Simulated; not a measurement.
BaBrF:

```
Ba Br F
1.0
     4.50800    0.00000    0.00000
     0.00000    4.50800    0.00000
     0.00000    0.00000    7.44100
Ba Br F
2 2 2
Direct
  0.00000 0.50000 0.80890
  0.50000 0.00000 0.19110
  0.00000 0.50000 0.35030
  0.50000 0.00000 0.64970
  0.50000 0.50000 0.00000
  0.00000 0.00000 0.00000
```

Base run:

| Item | Value |
| --- | --- |
| Program | unnamed code |
| Functional | r2SCAN |
| Potentials or basis | all-electron LAPW, scalar-relativistic |
| Cutoff | 196 eV (chosen from the basis error) |
| Basis error allowed | 0.002 eV/atom |
| k mesh | 6 × 6 × 4 |
| Occupations | fermi-dirac, width 0.05 eV |
| Spin | no spin polarisation |

Its results: band gap on the k mesh 5.38 eV, direct; pressure 0.5 GPa; largest force 0.020 eV/Å.

The run is repeated on the same cell with these changes: functional from r2SCAN to LDA. What comes out?

Band gap on the k mesh 4.63 eV, direct; pressure -3.4 GPa; largest force 0.202 eV/Å.

r2SCAN gives the wider gap, since meta-GGAs in the generalised Kohn-Sham scheme recover part of the derivative discontinuity.

Caveats: spin-orbit coupling is left out, which moves the levels of the heavy elements.

Wall times with 6 atoms in the input: LDA band structure, 27 s; r2SCAN band structure, 28 s. They ran on 4 threads of AMD EPYC 7R43 (Zen 3). The times give a sense of scale, and aren't a controlled comparison. The hosts were shared, and the program was a development build.
